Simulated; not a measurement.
A 3-atom cell of WS₂ started from a crystallographic database at its r2SCAN+rVV10 geometry, in a PAW code. One PBEsol run serves as the base. The settings are then varied one at a time, some on purpose to values that make no sense. Doubtful ones may also carry a cap on iterations. All numbers are computed, and spin polarisation is off unless an edit sets a moment.

Base input:
```yaml
crystal:
  lattice:
    - [1.585886712, 0.9156121201, 6.2374761008]
    - [-1.585886712, 0.9156121201, 6.2374761008]
    - [0.0, -1.8312242401, 6.2374761008]
  atoms:
    - { symbol: W, position: [0.0006662241, 0.0006662241, 0.0006662241] }
    - { symbol: S, position: [0.2505579551, 0.2505579551, 0.2505579551] }
    - { symbol: S, position: [0.4174758208, 0.4174758208, 0.4174758208] }
kpoints:
  mp_grid: { grid: [6, 6, 6] }
hamiltonian:
  xc: pbesol
scf:
  occupations: { method: fixed }
  n_extra_bands: 4
output:
  forces: true
  stress: true
  eigenvalues: true
```

Base results:
```
Basis set: ecut = 420 eV, 1041 PW (Γ), FFT grids on a1−a3, a2−a3, a3
Symmetry: 6 space group operations
Space group: R3m (ITA 160)
k-points: 32 of 216 (time reversal used)
SCF converged after 8 iterations
Free energy (F): -12029.067418 eV
Fermi energy:    11.291406 eV
--- Forces (eV/Å), atoms counted from 1 ---
  atom   1  W       0.00000      0.00000      0.00144
  atom   2  S       0.00000      0.00000      0.08321
  atom   3  S       0.00000      0.00000    -0.08481
--- Stress (GPa, compression-positive) ---
       -2.415919       0.000000       0.000000
        0.000000      -2.415919       0.000000
        0.000000       0.000000      -0.455281
  P = ⅓ Tr σ = -1.7624 GPa (-17.624 kbar)
--- Band table (eV; the first three rows and the last of 32) ---
  k-point 0: bands = […, 7.7459, 7.7459, 8.9857, 8.9857, 9.7251, 10.1092, 13.4959, 13.4959, 13.7979, 13.7979]
  k-point 1: bands = […, 6.7517, 7.7479, 8.1855, 8.3691, 9.7633, 10.0875, 12.8184, 13.4718, 13.6284, 14.1975]
  k-point 2: bands = […, 5.8292, 6.2686, 7.4932, 9.0343, 9.0686, 9.3659, 12.9881, 13.2890, 14.5749, 14.9935]
  k-point 31: bands = […, 7.5545, 7.7321, 7.7321, 9.0145, 9.0145, 11.2914, 13.5758, 13.5758, 13.6784, 13.6784]
```
The gap over this mesh is 1.036 eV.

Run as `dft run input.yaml --threads 4 --pin off --max-ram 3686MiB --backend cpu --events-out ev --progress --plain --runs-dir out`. Wall time 0.93 s on 4 threads of Intel(R) Xeon(R) 6975P-C (Granite Rapids) (shared host), load about 0.9 per core; peak host memory 0.39 GiB.

One of the further runs printed
```
SCF converged after 8 iterations
Free energy (F): -12028.357440 eV
Fermi energy:    11.307850 eV
--- Forces (eV/Å), atoms counted from 1 ---
  atom   1  W       0.00000      0.00000      0.00111
  atom   2  S       0.00000      0.00000      0.00554
  atom   3  S       0.00000      0.00000    -0.00669
--- Stress (GPa, compression-positive) ---
       -2.140965       0.000000       0.000000
        0.000000      -2.140965       0.000000
        0.000000       0.000000       0.262072
  P = ⅓ Tr σ = -1.3400 GPa (-13.400 kbar)
```

Question: Which setting had been changed?
A. basis.xc_grid: 1
B. basis.ecutwfc: 250
C. hamiltonian.pseudopotentials: paw, source dft
D. scf.n_extra_bands: 24

Answer: B. 485 plane waves in place of 1041. The free energy moves by +237 meV an atom, the mean stress by +0.42 GPa and the gap on the mesh by +0.001 eV (to 1.037). The basis is too small: these are errors of the cutoff.

One of the further runs printed
```
SCF converged after 9 iterations
Free energy (F): -12024.604874 eV
Fermi energy:    11.334025 eV
--- Forces (eV/Å), atoms counted from 1 ---
  atom   1  W       0.00000      0.00000      0.00826
  atom   2  S       0.00000      0.00000      0.25019
  atom   3  S       0.00000      0.00000    -0.25841
--- Stress (GPa, compression-positive) ---
       -3.216907       0.000000       0.000000
        0.000000      -3.216907       0.000000
        0.000000       0.000000      -2.023414
  P = ⅓ Tr σ = -2.8191 GPa (-28.191 kbar)
```

Question: Which setting had been changed?
A. basis.ecutwfc: 200
B. scf.occupations: fermi_dirac 0.2
C. basis.xc_grid: 1
D. scf.n_extra_bands: 24

Answer: A. 369 plane waves in place of 1041. The free energy moves by +1488 meV an atom, the mean stress by -1.06 GPa and the gap on the mesh by -0.024 eV (to 1.013). The basis is too small: these are errors of the cutoff.

One of the further runs printed
```
SCF converged after 8 iterations
Free energy (F): -12029.020880 eV
Fermi energy:    11.151320 eV
--- Forces (eV/Å), atoms counted from 1 ---
  atom   1  W       0.00000      0.00000      0.00011
  atom   2  S       0.00000      0.00000      0.32460
  atom   3  S       0.00000      0.00000    -0.32470
--- Stress (GPa, compression-positive) ---
       -1.792758       0.000000       0.000000
        0.000000      -1.792758       0.000000
        0.000000       0.000000      -1.474808
  P = ⅓ Tr σ = -1.6868 GPa (-16.868 kbar)
--- Band table (eV; the first three rows and the last of 6) ---
  k-point 0: bands = […, 7.8043, 7.8043, 9.0042, 9.0042, 9.7126, 10.1178, 13.5120, 13.5120, 13.8167, 13.8167]
  k-point 1: bands = […, 5.8305, 6.2675, 7.5090, 9.0252, 9.0878, 9.4001, 13.0157, 13.3607, 14.5974, 15.0097]
  k-point 2: bands = […, 5.8853, 6.2922, 7.5653, 8.6242, 8.9976, 9.4934, 13.2112, 13.2399, 14.4354, 15.2920]
  k-point 5: bands = […, 5.8589, 6.3014, 7.5468, 8.4565, 9.0257, 9.4948, 13.2758, 13.6571, 14.1941, 15.2130]
```

Question: Which setting had been changed?
A. scf.occupations: fermi_dirac 0.2
B. kpoints.mp_grid.grid: [3, 3, 3]
C. scf.n_extra_bands: 24
D. hamiltonian.pseudopotentials: paw, source dft

Answer: B. The free energy moves by +15.5 meV an atom, the mean stress by +0.08 GPa (single components by up to 1.0) and the gap on the mesh by +0.316 eV (to 1.352). The gap changes mostly because other points are sampled; a mesh that misses a band edge overestimates it. The mesh is too coarse.

Question: What happens with this change?
```yaml
scf:
  convergence: { dr2_threshold: 0.0001 }
  max_iter: 88
```

Answer: It converges in 6 iterations against the base's 8. Even so loose a threshold leaves the results unchanged here, which can't be counted on.
```
Warning: scf.convergence.dr2_threshold = 1e-4 eV is looser than this run's default, which is 1e-7 eV or tighter. The error in the forces grows as the threshold's square root, so leave the key out unless less accurate forces are enough
```

Question: What happens with this change?
```yaml
scf:
  occupations: { method: fermi_dirac, width: 0.001 }
```

Answer: Energy, stress and gap stay within 1 meV an atom, 0.1 GPa and 0.005 eV of the base. The width is small against the gap, so it doesn't matter.

Question: The input is altered as follows. How does the run end?
```yaml
scf:
  n_extra_bands: 1
```

Answer: Energy, stress and gap stay within 1 meV an atom, 0.1 GPa and 0.005 eV of the base. Empty bands don't enter the energy of an insulator with fixed occupations.

Question: What happens with this change?
```yaml
scf:
  occupations: { method: fermi_dirac, width: 0.05 }
```

Answer: Energy, stress and gap stay within 1 meV an atom, 0.1 GPa and 0.005 eV of the base. The width is small against the gap, so it doesn't matter.

Question: What happens with this change?
```yaml
kpoints:
  mp_grid: { grid: [1, 1, 8] }
```

Answer: The free energy moves by +1003 meV an atom, the mean stress by +4.96 GPa (single components by up to 18.2) and the gap on the mesh by +1.278 eV (to 2.314). The mesh breaks the crystal's symmetry, so the stress, and any force that symmetry no longer fixes, lose it too. The gap changes mostly because other points are sampled; a mesh that misses a band edge overestimates it. The mesh is too coarse.
Lines that differ from the base's log, and the results:
```
Warning: crystal.symmetry: narrowed to the stabiliser of the k-point mesh — unitary ops 6 → 2 […]
Symmetry: 2 space group operations
k-points: 5 of 8 (time reversal used)
SCF converged after 9 iterations
Free energy (F): -12026.057596 eV
Fermi energy:    10.480160 eV
--- Forces (eV/Å), atoms counted from 1 ---
  atom   1  W       0.00000      0.52407      0.09899
  atom   2  S       0.00000      0.15522      1.66195
  atom   3  S       0.00000    -0.67925    -1.76092
--- Stress (GPa, compression-positive) ---
       15.746585       0.000000       0.000000
        0.000000      -4.445626       1.953570
        0.000000       1.953570      -1.702200
  P = ⅓ Tr σ = 3.1996 GPa (31.996 kbar)
```

No spin-orbit coupling is included; it can move band edges with weight on the heavy atoms by tenths of an eV.
